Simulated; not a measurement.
A run of the program is set up as follows.

input.yaml

```yaml
crystal:
  lattice:
    - [1.9940152158, 1.1512452216, 8.0451293229]
    - [-1.9940152158, 1.1512452216, 8.0451293229]
    - [0.0, -2.3024904432, 8.0451293229]
  atoms:
    - { symbol: Lu, position: [0.5, 0.5, 0.5] }
    - { symbol: Cs, position: [0.0, 0.0, 0.0] }
    - { symbol: S, position: [0.22591677, 0.22591677, 0.22591677] }
    - { symbol: S, position: [0.77408323, 0.77408323, 0.77408323] }
hamiltonian:
  xc: r2scan
  pseudopotentials: { kind: paw }
kpoints:
  mp_grid: { grid: [5, 5, 5] }
  band_path:
    path:
      - [[0.0, 0.0, 0.0], [0.5, 0.0, 0.0], [0.5, 0.1803181035, -0.1803181035]]
      - [[0.8196818965, 0.5, 0.1803181035], [0.5, 0.5, 0.5], [0.0, 0.0, 0.0], [0.3401590517, 0.0, -0.3401590517]]
      - [[0.6598409483, 0.3401590517, 0.0], [0.5, 0.5, 0.0], [0.6598409483, 0.6598409483, 0.1803181035], [0.5, 0.5, 0.5]]
      - [[0.5, 0.0, 0.0], [0.8196818965, 0.3401590517, 0.3401590517]]
    npoints: 14
scf:
  occupations: { method: fermi_dirac, width: 0.05 }
  n_extra_bands: 10
output:
  forces: true
  stress: true
  eigenvalues: true
  fatbands: false
```

Potentials or basis: built-in PAW.

Command:

```sh
$ dft run input.yaml --threads 2 --pin off --max-ram 5632MiB --backend cpu --events-out ev --progress --plain --runs-dir out
```

Task: Predict the pressure.

Result: 0.3 GPa.

Task: Predict the largest force.

Result: 0.090 eV/Å.

Task: Estimate the band gap on the k mesh.

Result: 2.53 eV, indirect (least direct gap 3.15 eV).

Levels at the corners of the path, in eV from the valence-band top:
```tsv
point	band 21	band 22	band 23	band 24	band 25	band 26
Γ	-0.13	0.00	0.00	3.26	4.17	4.17
L	-1.26	-1.23	-0.97	3.16	3.44	5.51
B1	-1.44	-1.29	-1.21	4.11	5.14	5.27
B	-1.44	-1.29	-1.21	4.11	5.14	5.27
Z	-0.83	-0.07	-0.07	3.58	4.25	4.25
Γ	-0.13	0.00	0.00	3.26	4.17	4.17
X	-1.44	-1.33	-1.17	4.13	5.15	5.28
Q	-1.44	-1.33	-1.17	4.13	5.15	5.28
F	-1.56	-0.85	-0.73	2.40	4.51	5.54
P1	-1.55	-0.86	-0.79	2.50	4.36	5.60
Z	-0.83	-0.07	-0.07	3.58	4.25	4.25
L	-1.26	-1.23	-0.97	3.16	3.44	5.51
P	-1.55	-0.86	-0.79	2.50	4.36	5.60
```

Caveat: the k mesh misses the band edges, so the gap on the mesh is wider than the one along the path; spin-orbit coupling is left out, which moves the levels of the heavy elements; the PAW data sets come from PBE, with cores solved anew for the run's functional, which leaves a small shift of forces and pressure. r2SCAN opens gaps a little over a GGA but as a rule still falls short of measured ones.

The r2SCAN band structure behind this (4 atoms in its input) needed 16 s of wall time on 2 threads of Arm Neoverse V1, with a peak memory of 0.7 GiB. The host was shared with other jobs. The program was a development build.
